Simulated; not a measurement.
A plane-wave DFT run (scalar-relativistic PAW potentials unless the input names others): input and command.

```yaml
crystal:
  lattice:
    - [3.6451707579, 0.0, 0.0]
    - [-1.8225853789, 3.1568104774, 0.0]
    - [0.0, 0.0, 5.7493951291]
  atoms:
    - { symbol: Ge, position: [0.0, 0.0, 0.07115] }
    - { symbol: Ge, position: [0.0, 0.0, 0.57115] }
    - { symbol: Ge, position: [0.3333333333, 0.6666666667, 0.82115] }
    - { symbol: Ge, position: [0.6666666667, 0.3333333333, 0.32115] }
basis:
  ecutwfc: 420
kpoints:
  mp_grid: { grid: [12, 12, 8] }
hamiltonian:
  xc: pbesol
scf:
  occupations: { method: gaussian, width: 0.15 }
  mixing: { algorithm: anderson, beta: 0.005, ndim: 1 }
  max_iter: 60
output:
  forces: true
  eigenvalues: true
  stress: true
```

```bash
dft run input.yaml --threads 2 --pin off --max-ram 5120MiB --backend cpu --events-out ev --progress --plain --runs-dir out
```

Abridged log:
```
Pseudopotentials: kind: paw
Pseudopotential: Ge, paw, valence charge 14, recommended cutoff 420 eV (normal)
Functional definition: PBEsol
Crystal: 4 atoms, lattice volume = 66.159 Å³
Basis set: ecut = 420 eV, 1291 PW (Γ), exchange–correlation on 50×50×80 points (8 copies of the dense FFT grid, shifted against one another)
Bands: 34, of which v1, the nominal top of the filled ones, is band 28 counted from 1 (27 counted from 0)
Symmetry: 24 space group operations
Space group: P63/mmc (ITA 194), of the structure as read, at distance tolerance 4.0e-5 Å
k-points: 95 of 1152
Initial density: superposition of atomic densities (neutral atoms: chi_scale 0, normalization atom), corrected by the library's trained network
Initial wavefunctions: pseudopotential atomic-orbital guess
Functional: x = pbesol(κ = 0.804, μ = 0.12345679), c = pbesol(β = 0.046)
SCF iter   1: F=—  HF=-17012.505976 eV  |F-HF|=—  |Δ(HF+E_count)|=         —  Δρ=2.98e-3  dr2=6.19e-3  ethr=1.77e-3  ⟨swp⟩=5.3  Hψ=11952  notcnv=0  defer=3
SCF iter   2: F=—  HF=-17012.503814 eV  |F-HF|=—  |Δ(HF+E_count)|=   2.16e-3  Δρ=3.33e-3  dr2=6.73e-3  ethr=1.11e-5  ⟨swp⟩=1.8  Hψ=5282  notcnv=0  defer=3
SCF iter   3: F=—  HF=-17012.503780 eV  |F-HF|=—  |Δ(HF+E_count)|=   3.46e-5  Δρ=3.31e-3  dr2=6.67e-3  ethr=1.11e-5  ⟨swp⟩=1.0  Hψ=3108  notcnv=0  defer=3
SCF iter   4: F=—  HF=-17012.503747 eV  |F-HF|=—  |Δ(HF+E_count)|=   3.22e-5  Δρ=3.29e-3  dr2=6.61e-3  ethr=1.11e-5  ⟨swp⟩=1.0  Hψ=3108  notcnv=0  defer=3
SCF iter   5: F=—  HF=-17012.503716 eV  |F-HF|=—  |Δ(HF+E_count)|=   3.14e-5  Δρ=3.27e-3  dr2=6.56e-3  ethr=1.11e-5  ⟨swp⟩=1.0  Hψ=3108  notcnv=0  defer=3
SCF iter   6: F=—  HF=-17012.503685 eV  |F-HF|=—  |Δ(HF+E_count)|=   3.09e-5  Δρ=3.26e-3  dr2=6.51e-3  ethr=1.11e-5  ⟨swp⟩=1.0  Hψ=3108  notcnv=0  defer=3
SCF iter   7: F=—  HF=-17012.503655 eV  |F-HF|=—  |Δ(HF+E_count)|=   3.05e-5  Δρ=3.24e-3  dr2=6.45e-3  ethr=1.11e-5  ⟨swp⟩=1.0  Hψ=3108  notcnv=0  defer=3
SCF iter   8: F=—  HF=-17012.503625 eV  |F-HF|=—  |Δ(HF+E_count)|=   2.91e-5  Δρ=3.22e-3  dr2=6.40e-3  ethr=1.11e-5  ⟨swp⟩=1.0  Hψ=3108  notcnv=0  defer=3
   ...
SCF iter  30: F=—  HF=-17012.503087 eV  |F-HF|=—  |Δ(HF+E_count)|=   2.07e-5  Δρ=2.88e-3  dr2=5.36e-3  ethr=9.64e-6  ⟨swp⟩=1.0  Hψ=3108  notcnv=0  defer=3
SCF iter  31: F=—  HF=-17012.503067 eV  |F-HF|=—  |Δ(HF+E_count)|=   1.97e-5  Δρ=2.87e-3  dr2=5.31e-3  ethr=9.57e-6  ⟨swp⟩=1.0  Hψ=3108  notcnv=0  defer=3
SCF iter  32: F=—  HF=-17012.503022 eV  |F-HF|=—  |Δ(HF+E_count)|=   4.51e-5  Δρ=2.85e-3  dr2=5.27e-3  ethr=1.79e-6  ⟨swp⟩=3.3  Hψ=8364  notcnv=0
Mixer restart at iter 32: flushing history
iteration 32: the SCF's residuals had fallen too slowly under its mixing. It goes on by minimising its free energy, and can end on another state than longer mixing would; under `scf.algorithm: density_mixing` no SCF does so, but by `scf.convergence.dm_fallback`
SCF iter  33: F=—  HF=-17012.502169 eV  |F-HF|=—  |Δ(HF+E_count)|=   8.53e-4  Δρ=1.26e-3  dr2=8.09e-4  ethr=1.79e-6  ⟨swp⟩=3.9  Hψ=21941  notcnv=0
SCF iter  34: F=—  HF=-17012.501233 eV  |F-HF|=—  |Δ(HF+E_count)|=   9.37e-4  Δρ=1.97e-4  dr2=1.70e-5  ethr=1.45e-6  ⟨swp⟩=3.7  Hψ=13076  notcnv=0
SCF iter  35: F=—  HF=-17012.501211 eV  |F-HF|=—  |Δ(HF+E_count)|=   2.15e-5  Δρ=1.72e-5  dr2=4.03e-7  ethr=3.04e-8  ⟨swp⟩=2.2  Hψ=7817  notcnv=0
SCF iter  36: F=-17012.501211 eV  HF=-17012.501211 eV  |F-HF|=2.55e-10  |Δ(HF+E_count)|=   1.77e-7  Δρ=5.49e-7  dr2=2.79e-10  ethr=1.79e-10  ⟨swp⟩=3.2  Hψ=10242  notcnv=0
SCF iter  37: F=-17012.501211 eV  HF=-17012.501211 eV  |F-HF|=2.58e-10  |Δ(HF+E_count)|=    0.00e0  Δρ=5.48e-7  dr2=2.78e-10  ethr=1.00e-12  ⟨swp⟩=1.6  Hψ=10760  notcnv=0
SCF 1 converged in 37 iterations: F = -17012.501211 eV  dr2 = 2.78e-10
SCF converged after 37 iterations
Free energy (F): -17012.501211 eV
Harris-Foulkes:  -17012.501211 eV  (|F-HF|=2.58e-10)
Internal energy: -17012.485642 eV  (E = F + TS)
E sigma→0 (E₀):  -17012.493426 eV
Entropy (-TS):   -0.015569 eV (-3.892 meV/atom)
Fermi energy:    13.002175 eV
--- Forces (eV/Å), atoms counted from 1 ---
  atom   1  Ge     0.00000000     0.00000000     0.00000000
  atom   2  Ge     0.00000000     0.00000000     0.00000000
  atom   3  Ge     0.00000000     0.00000000     0.00000000
  atom   4  Ge     0.00000000     0.00000000     0.00000000
--- Stress (GPa, compression-positive) ---
       16.427924       0.000000       0.000000
        0.000000      16.427924       0.000000
        0.000000       0.000000      22.353732
  P = ⅓ Tr σ = 18.4032 GPa (184.032 kbar)
```

One setting here is unusual or wrong in general: mixing far too weak (scf.mixing: not typed → {"algorithm": "anderson", "beta": 0.005, "ndim": 1}). For this cell it did little harm to the result: the run converged in 37 SCF iterations (reference: 8) with an energy at zero smearing within 0.01 meV/atom of the reference's, pressure 18.40 GPa, largest force 0.000 eV/Å, no gap on the mesh. A reference run from the same start on usual settings converged with pressure 18.40 GPa, largest force 0.000 eV/Å, no gap on the mesh.

Time: 26 s on 2 threads of Intel(R) Xeon(R) Platinum 8488C (Sapphire Rapids) (shared host), peak memory 0.8 GiB.